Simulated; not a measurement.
MgTl: checking dH/dP = V

Method: DFT r2SCAN, scalar-relativistic, plane waves, PAW. Run with 500 eV cutoff, 12×12×12 k-mesh, Gaussian smearing of 0.10 eV, no spin polarisation.

Reference structure (relaxed):

```
CELL_PARAMETERS angstrom
3.63500 0.00000 0.00000
0.00000 3.63500 0.00000
0.00000 0.00000 3.63500
ATOMIC_POSITIONS crystal
Mg 0.00000 0.00000 0.00000
Tl 0.50000 0.50000 0.50000
```

Cell and atoms were relaxed at each target pressure within the start's symmetry (Pm-3m), at zero temperature; other phases can be more stable under pressure. H = E + PV with P the target; E is the free energy at the smearing used, whose derivative the pressure is, per atom and counted from zero pressure. The mesh named is that at zero pressure; some other pressures ran on another.

Spin–orbit coupling is left out, which can shift energies with elements as heavy as these.

| P (GPa) | V (Å³/atom) | E − E0 (meV) | H − H0 (meV) |
| --- | --- | --- | --- |
| 0 | 24.015 | 0.0 | 0.0 |
| 3 | 22.520 | 13.4 | 435.0 |
| 8 | 20.788 | 70.8 | 1108.8 |
| 15 | 19.227 | 180.8 | 1980.9 |
| 30 | 17.134 | 465.7 | 3673.9 |
| 60 | 14.884 | 1067.7 | 6641.8 |

**Question.** Thermodynamics gives dH/dP = V along a relaxed path. Integrate V over P by the trapezoid rule and compare with the computed enthalpies.

**Answer.** With 1 eV/Å³ = 160.22 GPa, each step adds the mean volume times ΔP / 160.22:
| P (GPa) | ∫V dP (meV) | H − H0 (meV) | difference (meV) |
| --- | --- | --- | --- |
| 3 | 435.7 | 435.0 | 0.6 |
| 8 | 1111.4 | 1108.8 | 2.6 |
| 15 | 1985.6 | 1980.9 | 4.7 |
| 30 | 3687.7 | 3673.9 | 13.8 |
| 60 | 6685.3 | 6641.8 | 43.5 |

V(P) curves upward, so the trapezoid rule runs high; integrating a smooth curve through the same points (P as a polynomial of degree 4 in ln V) puts that excess at about 37.3 meV at 60 GPa, against the 43.5 meV found. What is left comes from the shape of V(P) between points this far apart, and from the mesh, the smearing and the stress tolerance.

**Question.** At 60 GPa, how much of the enthalpy change is stored energy and how much is the PV term?

**Answer.** E rises by 1068 meV/atom and PV is 60 × 14.884 / 160.22 = 5574 meV/atom, so PV makes 84 % of ΔH. So between rival structures at high pressure a small difference in volume can outweigh the difference in energy: 1 % of this volume is worth 55.7 meV/atom at this pressure.

**Question.** What bulk modulus do the lowest pressures give?

**Answer.** From the pressures that the runs reached, -2.92 GPa (26.398 Å³) and 2.99 GPa (22.520 Å³), B = −ΔP/Δln V = 5.91 / 0.1589 = 37 GPa, a mean over that range.

Cost: 7 of the runs behind this (inputs of 2 atoms) took 14 to 33 s of wall time each (median 24 s), on one thread of Arm Neoverse V1 or Arm Neoverse V2. Of these: r2SCAN cell relaxation, 20 s. Launch command: `dft run input.yaml --threads 1 --pin off --max-ram 2560MiB --backend cpu --events-out ev --progress --plain --runs-dir out`. The hosts were shared, so the times are rough. The program was a development build.
